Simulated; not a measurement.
P2W:

```xyz
6
Lattice="1.5824 -5.5800 0.0000 1.5824 5.5800 0.0000 0.0000 0.0000 4.9732" Properties=species:S:1:pos:R:3 pbc="T T T"
W     1.5824    4.5405    2.4866
W     1.5824   -4.5405    0.0000
P     1.5824    2.2543    1.4935
P     1.5824   -2.2543    3.9801
P     1.5824    0.7823    3.0670
P     1.5824   -0.7823    0.5804
```

Base run:

```yaml
Program: an electronic-structure code
Functional: PBEsol
Potentials_or_basis: built-in PAW
Cutoff: 420 eV
Density_cutoff: 1680 eV
k_mesh: 9 × 9 × 6
Occupations: fermi-dirac, width 0.05 eV
Spin: no spin polarisation
Hubbard_terms: W d U = 8 eV
```

Its results: band gap on the k mesh none (metal or under the smearing width); pressure 1.6 GPa; largest force 0.692 eV/Å.

Problem. The run is repeated on the same cell with these changes: hubbard terms from W d U = 8 eV to W d U = 6 eV. What comes out?

Solution. Band gap on the k mesh none (metal or under the smearing width); pressure -0.8 GPa; largest force 0.521 eV/Å.

Caveats: U without spin polarisation on a metal has little footing; the PAW data sets come from PBE, with cores solved anew for the run's functional, which leaves a small shift of forces and pressure; the U is typed as a test and isn't derived for this compound; the density of states is complete only up to the lowest level of the last band computed.

Not every run made on this cell is shown here.

Of two timed runs behind this (inputs of 6 atoms), the shorter took 70 s of wall time and the longer 71 s, on 2 threads of Arm Neoverse V2. Launch command: `dft run input.yaml --threads 2 --pin off --max-ram 5632MiB --backend cpu --events-out ev --progress --plain --runs-dir out`. The hosts were shared with other jobs. The program was a development build.
